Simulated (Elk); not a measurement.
**V: Fourier components of the all-electron density**

```yaml
crystal:
  lattice:
    - [2.60429, 0.00000, 0.00000]
    - [-1.30215, 2.25538, 0.00000]
    - [0.00000, 0.00000, 4.72334]
  atoms:
    - { symbol: V, position: [0.66667, 0.33333, 0.75000] }
    - { symbol: V, position: [0.33333, 0.66667, 0.25000] }
```

Atoms are numbered in the order listed.

The cell is the one relaxed in the Materials Project (mp-2647074), not relaxed further here; entries there can be hypothetical.

Theory: Elk 11.2.3 with local patches, DFT, PBE, all-electron APW+lo, Dirac cores, scalar-relativistic bands.

Numerical set-up: a Γ-centred 14×14×7 k mesh, Fermi–Dirac smearing of 0.0272 eV, R·Kmax = 8 on the mean sphere radius, lmax = 10, no spin polarisation; no run of a second program bears this one out, and levels, gaps and moments can depend on Elk's basis and start.

|F| is in electrons for the cell listed above (2 atoms), for atoms at rest (no thermal factor, no anomalous dispersion); h k l refer to that cell's reciprocal vectors, one member of each set of equal d and |F|.

Q: Which of the first 20 sets of reflections (by falling d) are absent or weaker than 0.005 e?

A: 0 0 1, 0 0 3, 1 1 -1, 1 -2 -3, 0 0 5.

Q: List the first reflections with d and |F|.

A: 
```tsv
h k l	count	d (Å)	sin θ/λ (1/Å)	F modulus (e)
0 0 1	2	4.7233	0.106	0.00
0 0 2	2	2.3617	0.212	33.05
0 1 0	6	2.2554	0.222	16.17
1 0 -1	12	2.0353	0.246	26.65
0 1 -2	12	1.6311	0.307	13.76
0 0 3	2	1.5744	0.318	0.00
1 -2 0	6	1.3021	0.384	23.83
1 0 3	12	1.2910	0.387	20.46
1 1 -1	12	1.2553	0.398	0.00
0 0 4	2	1.1808	0.423	22.26
1 -2 -2	12	1.1403	0.438	21.47
2 -2 0	6	1.1277	0.443	10.68
2 -2 -1	12	1.0969	0.456	18.08
0 1 4	12	1.0461	0.478	10.05
2 0 -2	12	1.0176	0.491	9.82
1 -2 -3	12	1.0034	0.498	0.00
0 0 5	2	0.9447	0.529	0.00
0 2 -3	12	0.9168	0.545	15.59
2 -1 4	12	0.8747	0.572	17.36
1 0 -5	12	0.8713	0.574	15.07
```

Q: What is F(000)?

A: The number of electrons in the cell, 46.

Time and hardware: the Elk run behind this (2 atoms in its input) took 84 s of wall time on one thread of Arm Neoverse N1. Launch command: `OMP_NUM_THREADS=1 elk`. The host was shared, so the time is rough.
